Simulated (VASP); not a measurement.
Wanted: the native input for a VASP 6.6.1 run.

```yaml
Task: relaxation of cell and atoms
Functional: PBEsol
Potentials_or_basis: VASP PAW PBE potentials, release 64 (Ta_pv, Ag, O)
Cutoff: 600 eV
k_mesh: 6 × 6 × 6
Occupations: gaussian, width 0.03 eV
Spin: no spin polarisation
Further_INCAR_settings: ALGO = Normal; EDIFF = 1e-07; IBRION = 2; EDIFFG = -0.005; NSW = 90; ISIF = 3
```

The structure of TaAgO3 lies in POSCAR:

```
TaAgO3                                  
1.0
    2.7380989434      1.5808421621      4.6058325096
   -2.7380989434      1.5808421621      4.6058325096
   -0.0000000000     -3.1616843240      4.6058325096
  Ta              Ag              O             
     2     2     6
Direct
     0.0006636354076345    0.0006636354076345    0.0006636354076346
     0.5006636354076345    0.5006636354076345    0.5006636354076345
     0.2501978668764054    0.2501978668764054    0.2501978668764055
     0.7501978668764057    0.7501978668764057    0.7501978668764059
     0.8195805965982480    0.6815161453728640    0.2502417557448510
     0.2502417557448507    0.8195805965982476    0.6815161453728641
     0.6815161453728638    0.2502417557448511    0.8195805965982473
     0.7502417557448510    0.1815161453728637    0.3195805965982469
     0.1815161453728636    0.3195805965982475    0.7502417557448507
     0.3195805965982473    0.7502417557448505    0.1815161453728641
```

One way to write it, as run:

INCAR

```
PREC     = Accurate       # precision mode
ENCUT    = 600            # plane-wave cutoff, eV
EDIFF    = 1E-7           # SCF threshold, eV
ISMEAR   = 0              # smearing method
SIGMA    = 0.03           # smearing width, eV
LREAL    = F              # projectors in reciprocal space
LASPH    = T              # aspherical terms in the spheres
NELM     = 80             # most SCF steps
ALGO     = Normal         # electronic algorithm
ISIF     = 3              # what is computed and relaxed
LWAVE    = F              # write WAVECAR
LCHARG   = F              # write CHGCAR
GGA      = PS             # functional
IBRION   = 2              # ionic algorithm
NSW      = 90             # ionic steps
EDIFFG   = -0.005         # ionic threshold
KPAR     = 4
```

KPOINTS

```
Automatic mesh
0
Gamma
  6 6 6
```

Potentials or basis: VASP PAW PBE potentials, release 64 (Ta_pv, Ag, O).

Command:

```console
$ cat potpaw_PBE.64/Ta_pv/POTCAR potpaw_PBE.64/Ag/POTCAR potpaw_PBE.64/O/POTCAR > POTCAR
$ mpirun -np 4 vasp_std > vasp.out
```

It gave:

| Item | Value |
| --- | --- |
| Relaxed volume | 11.96 Å³/atom |
| Relaxed cell | a = 5.586 Å, b = 5.586 Å, c = 5.586 Å, α = 58.71°, β = 58.71°, γ = 58.71° |
| Space group after relaxing (to 0.05 Å) | R-3c (No. 167) |
| Energy gained by relaxing | 0.0 meV/atom |
| Ionic steps | 4 |
| Pressure after relaxing | 0.0 GPa |
| Largest force after relaxing | 0.005 eV/Å |
| Band gap on the k mesh | 1.71 eV, indirect (least direct gap 1.82 eV) |

Caveat: the PAW data sets were made with another functional, which shifts forces and pressure a little; spin-orbit coupling is left out, which moves the levels of the heavy elements.

It took 3.9 min on 4 MPI ranks on Intel(R) Xeon(R) Platinum 8559C (Emerald Rapids), on a shared host, peak memory 0.46 GiB a rank.
